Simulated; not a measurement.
Polymorphs of LiPt₂

The calculation used DFT PBE, scalar-relativistic, plane waves, PAW. Settings: cutoff 420 eV, Γ-centred meshes spaced at most about 0.3 Å⁻¹, and about 0.25 Å⁻¹ or finer for metals (2π included), Gaussian smearing. No spin polarisation.

Formation energies are uncorrected and refer to the elements' standard structures at the same level.

These are static total energies at zero pressure. Larger cells and other orderings weren't all tried, so the list isn't exhaustive. For metals, differences of a few meV/atom aren't resolved. These runs have no spin–orbit coupling, which can matter for Pt.

Invented guesses and database cells were relaxed alike, and ends that match in structure were merged. ΔE counts from the first row. Coordination counts all near atoms (those within 1.25 times the shortest distance at each site; a plus sign parts nearer from farther groups). The ends were matched against large subsets of the Crystallography Open Database and the Materials Project, so a missing match doesn't prove that a structure is unreported.

| # | reached from | type and space group | atoms | Å³/atom | coordination | ΔE (meV/atom) | gap on mesh (eV) | in databases |
| --- | --- | --- | --- | --- | --- | --- | --- | --- |
| 1 | a cell as deposited in COD | cubic Laves (C15), Fd-3m (No. 227) | 6 | 17.2 | Li 16, Pt 6+6 | 0 | 0.00 | COD |
| 2 | close-packed layers stacked ABC | P-3m1 (No. 164) | 3 | 14.7 | Li 12, Pt 9+3 | 60 | 0.00 | no match |
| 3 | cadmium chloride type (R-3m) | R-3m (No. 166) | 3 | 14.7 | Li 12, Pt 9+3 | 60 | 0.00 | no match |
| 4 | random cell with space group Pmc2_1 | P-6m2 (No. 187) | 3 | 15.2 | Li 12, Pt 9+1 | 107 | 0.00 | no match |
| 5 | AlB2 type (P6/mmm) | P6/mmm (No. 191) | 3 | 15.5 | Li 14, Pt 11 | 123 | 0.00 | no match |
| 6 | MoSi2 (C11b) type (I4/mmm) | I4/mmm (No. 139) | 3 | 14.6 | Li 12, Pt 12 | 127 | 0.00 | no match |
| 7 | rutile type (P4_2/mnm) | P4_2/mnm (No. 136) | 6 | 15.4 | Li 6+2, Pt 3+2 | 812 | 0.00 | no match |

The lowest: Space group Fd-3m (No. 227), cubic, a = 7.439 Å. Around Li lie 12 Pt at 3.08 Å and 4 Li at 3.22 Å; Pt has 6 Pt at 2.63 Å and 6 Li at 3.08 Å. Its energy over the elements is −0.43 eV/atom. It is a structure that the Crystallography Open Database (COD) lists.

Space group Fd-3m:1 (No. 227). a = 7.439 Å, b = 7.439 Å, c = 7.439 Å, α = 90.00°, β = 90.00°, γ = 90.00°
```tsv
atom	site	symmetry	x	y	z
Li	8a	-43m	0.5000	0.0000	0.5000
Pt	16d	.-3m	0.1250	0.6250	0.1250
```

The second: Space group P-3m1 (No. 164), trigonal, a = 2.715 Å, c = 6.895 Å. Around Li lie 6 Pt at 2.66 Å and 6 Li at 2.71 Å; around Pt lie 3 Li at 2.66 Å, 6 Pt at 2.71 Å and 3 Pt at 3.02 Å. Counting all near atoms, the first has Li 16, Pt 6+6 and the second has Li 12, Pt 9+3. Cells relaxed within their symmetry can be saddle points.

```
Li Pt
1.0
     2.71478    0.00000    0.00000
    -1.35739    2.35106    0.00000
     0.00000    0.00000    6.89458
Li Pt
1 2
Direct
  0.00000 0.00000 0.00000
  0.66667 0.33333 0.68749
  0.33333 0.66667 0.31251
```

Some structure types and database cells were kept out of the candidates from the start, so a known form may be missing.
